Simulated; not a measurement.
Al2O3:

```
CELL_PARAMETERS angstrom
2.39880 1.38495 4.46271
-2.39880 1.38495 4.46271
0.00000 -2.76990 4.46271
ATOMIC_POSITIONS crystal
Al 0.69320 0.69320 0.69320
Al 0.30680 0.30680 0.30680
Al 0.50000 0.50000 0.50000
Al 0.00000 0.00000 0.00000
O 0.10797 0.39604 0.72036
O 0.27964 0.89203 0.60396
O 0.60396 0.27964 0.89203
O 0.39604 0.72036 0.10797
O 0.72036 0.10797 0.39604
O 0.89203 0.60396 0.27964
```

Measurements of this composition are mostly on another form, of space group No. 167.

```yaml
Program: an electronic-structure code
Task: relaxation of cell and atoms
Functional: revPBE
Dispersion: D3(BJ)
Potentials_or_basis: built-in PAW
Cutoff: "420 eV (not typed: the program's choice for these potentials)"
k_mesh: 7 × 7 × 7
Occupations: fermi-dirac, width 0.05 eV
Spin: no spin polarisation
```

At the start: volume 8.90 Å³/atom.

Question: How do energy, volume and symmetry change on relaxing?

Answer: It ends after 9 steps and the volume is 8.98 Å³/atom (+1.0 %); space group R-3 (No. 148, to 0.05 Å).

The path:
| step | energy change (eV) | largest force (eV/Å) | volume (Å³) |
| --- | --- | --- | --- |
| 1 | 0.0000 | 0.3548 | 88.96 |
| 2 | -0.0164 | 0.1363 | 89.23 |
| 3 | -0.0199 | 0.1130 | 89.80 |
| 4 | -0.0216 | 0.0077 | 89.69 |
| 5 | -0.0212 | 0.0061 | 89.82 |
| 6 | -0.0212 | 0.0003 | 89.81 |
| 7 | -0.0258 | 0.0006 | 89.81 |
| 8 | -0.0256 | 0.0003 | 89.85 |
| 9 | -0.0258 | 0.0003 | 89.85 |

Final structure:
```yaml
crystal:
  lattice:
    - [2.40924, 1.39098, 4.46845]
    - [-2.40924, 1.39098, 4.46845]
    - [0.00000, -2.78195, 4.46845]
  atoms:
    - { symbol: Al, position: [0.69403, 0.69403, 0.69403] }
    - { symbol: Al, position: [0.30597, 0.30597, 0.30597] }
    - { symbol: Al, position: [0.50000, 0.50000, 0.50000] }
    - { symbol: Al, position: [0.00000, 0.00000, 0.00000] }
    - { symbol: O, position: [0.10771, 0.39642, 0.72309] }
    - { symbol: O, position: [0.27691, 0.89229, 0.60358] }
    - { symbol: O, position: [0.60358, 0.27691, 0.89229] }
    - { symbol: O, position: [0.39642, 0.72309, 0.10771] }
    - { symbol: O, position: [0.72309, 0.10771, 0.39642] }
    - { symbol: O, position: [0.89229, 0.60358, 0.27691] }
```

Caveat: the plane-wave basis is chosen anew once the cell has moved, so the energies of steps on either side of that aren't comparable; the pressure holds a Pulay correction of +0.8 GPa for the finite cutoff; the PAW data sets come from PBE, with cores solved anew for the run's functional, which leaves a small shift of forces and pressure.

Time and hardware: a run of the revPBE+D3(BJ) cell relaxation behind this (10 atoms in its input) took 24 s of wall time on 4 threads of Arm Neoverse V2, with a peak memory of 0.48 GiB. The command was `dft run input.yaml --threads 4 --pin off --max-ram 11264MiB --backend cpu --events-out ev --progress --plain --runs-dir out`. The host was shared with other jobs. The program was a development build.
